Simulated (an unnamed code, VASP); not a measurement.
**One calculation of Al2Ru, two programs**

File run.py:

```python
from ase.calculators.vasp import Vasp
from ase.dft.bandgap import bandgap
from ase.io import read

atoms = read('Al2Ru.xyz')
calc = Vasp(
    directory='calc',
    xc='pbesol',
    pp='PBE',
    setups='minimal',
    prec='Accurate',
    encut=500,
    ediff=1e-06,
    ismear=0,
    sigma=0.02,
    lreal=False,
    lasph=True,
    nelm=60,
    algo='Fast',
    isif=2,
    lwave=False,
    lcharg=False,
    kpts=[12, 12, 12],
    gamma=True,
    nbands=14,
)
atoms.calc = calc

print('energy (eV):', atoms.get_potential_energy())
print('free energy (eV):', atoms.get_potential_energy(force_consistent=True))
print('forces (eV/A):')
print(atoms.get_forces())
print('stress (eV/A^3, Voigt):', atoms.get_stress())
print('Fermi level (eV):', calc.get_fermi_level())
gap, top, bottom = bandgap(calc)
print('band gap (eV):', gap, 'from (spin, k, band)', top, 'to', bottom)
```

Al2Ru.xyz

```xyz
3
Lattice="-1.5604216200 1.5604216200 4.2218055900 1.5604216200 -1.5604216200 4.2218055900 1.5604216200 1.5604216200 -4.2218055900" Properties=species:S:1:pos:R:3 pbc="T T T"
Ru     0.0000000000      0.0000000000      0.0000000000
Al     0.0000000000      0.0000000000      2.8775641986
Al     0.0000000000      0.0000000000      5.5660469814
```

The input input.yaml:

```yaml
crystal:
  lattice:
    - [-1.56042162, 1.56042162, 4.22180559]
    - [1.56042162, -1.56042162, 4.22180559]
    - [1.56042162, 1.56042162, -4.22180559]
  atoms:
    - { symbol: Ru, position: [0.0, 0.0, 0.0] }
    - { symbol: Al, position: [0.34079781, 0.34079781, 0.0] }
    - { symbol: Al, position: [0.65920219, 0.65920219, 0.0] }
hamiltonian:
  xc: pbesol
  pseudopotentials: { kind: paw }
kpoints:
  mp_grid: { grid: [12, 12, 12] }
scf:
  occupations: { method: gaussian, width: 0.02 }
output:
  forces: true
  stress: true
  eigenvalues: true
  write_density: true
  write_potential: true
  elf: true
  volumetric_format: npy
```

The cell comes from a database or a generator and needn't be the stable form of this composition.

Alike in both runs: task single point; functional PBEsol; k mesh 12 × 12 × 12; occupations gaussian, width 0.02 eV; no spin polarisation.

|  | VASP | unnamed code |
| --- | --- | --- |
| version | VASP 6.6.1 | unnamed code |
| potentials or method | VASP PAW PBE potentials, release 64 (Ru, Al) | unnamed-code PAW |
| plane-wave cutoff (eV) | 500 | 420 |
| valence electrons in the cell | 14 | 22 |

VASP gave:

| Quantity | Value |
| --- | --- |
| gap on the k mesh at the Fermi level (eV) | none |
| pressure (GPa) | -0.3 |
| largest component of the traceless stress (GPa) | 0.35 |
| rms of the force components (eV/Å) | 0.015 |

Which values does the unnamed code return?

gap on the k mesh at the Fermi level (eV): none; pressure (GPa): -0.4; largest component of the traceless stress (GPa): 0.41; rms of the force components (eV/Å): 0.021.

Atom by atom the forces differ by 0.006 eV/Å (rms over components). A gap of «none» marks a metal or a gap that the smearing closes. The two sets of potentials don't hold the same shells in valence.

Caveats: the PAW data sets were made with another functional, which shifts forces and pressure a little (VASP); the PAW data sets come from PBE, with cores solved anew for the run's functional, which leaves a small shift of forces and pressure (unnamed code).

Cost of the runs:

|  | VASP | unnamed code |
| --- | --- | --- |
| wall time | not given | 5 s |
| run on | 1 core | 2 threads |
| processor | Intel Xeon Platinum 8488C (Sapphire Rapids) | Arm Neoverse V1 |
| launch command | `python run.py` | `dft run input.yaml --threads 2 --pin off --max-ram 5632MiB --backend cpu --events-out ev --progress --plain --runs-dir out` |

Each time is that of a single run on a host shared with other jobs, which can slow it. A time includes anything else that the run computed. The unnamed code was a development build. These times show the scale of the cost.
